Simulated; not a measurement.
Input and command of a plane-wave DFT calculation:

```yaml
crystal:
  lattice:
    - [3.774333644, 0.0, 0.0]
    - [0.0, 3.774333644, 0.0]
    - [0.0, 0.0, 8.2996195299]
  atoms:
    - { symbol: Zr, position: [0.0, 0.5, 0.2607772331] }
    - { symbol: Zr, position: [0.5, 0.0, 0.7392227669] }
    - { symbol: Ge, position: [0.0, 0.0, 0.0] }
    - { symbol: Ge, position: [0.5, 0.5, 0.0] }
    - { symbol: Se, position: [0.0, 0.5, 0.6228517987] }
    - { symbol: Se, position: [0.5, 0.0, 0.3771482013] }
basis:
  ecutwfc: 500
kpoints:
  mp_grid: { grid: [10, 10, 4] }
hamiltonian:
  xc: r2scan
scf:
  occupations: { method: gaussian, width: 0.1 }
output:
  forces: true
  stress: true
  eigenvalues: true
relax:
  adjacent_minimum: "off"
  f_tol: 0.008
  max_steps: 40
  cell: { stress_tol: 0.015, fix: [a, b, gamma] }
```

```bash
dft run input.yaml --threads 1 --pin off --max-ram 2560MiB --backend cpu --events-out ev --progress --plain --runs-dir out
```

Processor: Arm Neoverse V1, 1 thread, on a host shared with other jobs.

Task: Estimate time, memory and problem size.

Result: About 4.9 min on 1 thread of Arm Neoverse V1, with other jobs on the host, peak memory 0.86 GiB. It solves 51 bands at 63 k points (the mesh reduced by symmetry) with about 3007 plane waves (on the last cell), in 42 SCF iterations over 5 ionic steps.
